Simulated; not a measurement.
## Relaxation of OsO2, step by step

Computed with an electronic-structure code (plane waves, PAW, 420 eV cutoff): PBE, scalar-relativistic, collinear spin, 6×6×10 k-mesh, Gaussian smearing of 0.05 eV. The datasets are the program's generated set soft_2.

The chain of runs began from a cell as deposited in COD, expanded in volume.

```yaml
crystal:
  lattice:
    - [4.5152512726, 0.0, 0.0]
    - [0.0, 4.5152512726, 0.0]
    - [0.0, 0.0, 3.1944778186]
  atoms:
    - { symbol: Os, position: [0.0, 0.0, 0.0], spin: 2.0 }
    - { symbol: Os, position: [0.5, 0.5, 0.5], spin: 2.0 }
    - { symbol: O, position: [0.3081, 0.3081, 0.0] }
    - { symbol: O, position: [0.1919, 0.8081, 0.5] }
    - { symbol: O, position: [0.6919, 0.6919, 0.0] }
    - { symbol: O, position: [0.8081, 0.1919, 0.5] }
basis:
  ecutwfc: 420
  ecutrho_ratio: 4
kpoints:
  mp_grid: { grid: [6, 6, 10] }
hamiltonian:
  xc: pbe
scf:
  occupations: { method: gaussian, width: 0.05 }
output:
  forces: true
  stress: true
  eigenvalues: true
  populations: true
magnetization:
  spin_polarized: true
relax:
  f_tol: 0.01
  max_steps: 60
  cell: { stress_tol: 0.04 }
```

Launched as:
```sh
dft run input.yaml --threads 4 --pin off --max-ram 7168MiB --backend cpu --events-out ev --progress --plain --runs-dir out
```

Positions (Å) and forces (eV/Å) at the first step:

```xyz
6
Lattice="4.515 0.000 0.000 0.000 4.515 0.000 0.000 0.000 3.194" Properties=species:S:1:pos:R:3:forces:R:3 pbc="T T T"
Os    0.000    0.000    0.000    0.000    0.000    0.000
Os    2.258    2.258    1.597    0.000    0.000    0.000
O     1.391    1.391    0.000   -0.034   -0.034    0.000
O     0.866    3.649    1.597    0.034   -0.034    0.000
O     3.124    3.124    0.000    0.034    0.034    0.000
O     3.649    0.866    1.597   -0.034    0.034    0.000
```

Where does the relaxation end?

After 5 further evaluations the energy is 0.4 meV/atom lower and the largest force component 0.000 eV/Å; space group P4_2/mnm.
```xyz
6
Lattice="4.506 0.000 0.000 0.000 4.506 0.000 0.000 0.000 3.209" Properties=species:S:1:pos:R:3 pbc="T T T"
Os    0.000    0.000    0.000
Os    2.253    2.253    1.604
O     1.389    1.389    0.000
O     0.864    3.642    1.604
O     3.117    3.117    0.000
O     3.642    0.864    1.604
```

The course:

```csv
step,E − E(end) (meV/atom),largest force component (eV/Å),P (GPa),a (Å),b (Å),c (Å),accepted
1,0.38,0.034,0.50,4.515,4.515,3.194,yes
2,0.09,0.037,-0.10,4.504,4.504,3.212,yes
3,0.03,0.016,0.00,4.506,4.506,3.209,yes
4,0.03,0.003,0.01,4.506,4.506,3.208,yes
5,0.03,0.000,0.00,4.506,4.506,3.209,yes
6,0.00,0.000,0.00,4.506,4.506,3.209,yes
```

Late in the path the plane-wave basis is renewed for the changed cell, which shifts energy and pressure at the same geometry (Pulay error), so rows before the renewal hold an offset.

Step 3 in full:

```xyz
6
Lattice="4.506 0.000 0.000 0.000 4.506 0.000 0.000 0.000 3.209" Properties=species:S:1:pos:R:3:forces:R:3 pbc="T T T"
Os    0.000    0.000    0.000    0.000    0.000    0.000
Os    2.253    2.253    1.604    0.000    0.000    0.000
O     1.390    1.390    0.000   -0.016   -0.016    0.000
O     0.864    3.643    1.604    0.016   -0.016    0.000
O     3.117    3.117    0.000    0.016    0.016    0.000
O     3.643    0.864    1.604   -0.016    0.016    0.000
```

It ran for 27 s on 4 threads of Arm Neoverse V1, with other jobs on the host, peak memory 0.53 GiB.

Spin–orbit coupling, which matters for such heavy elements, is left out.
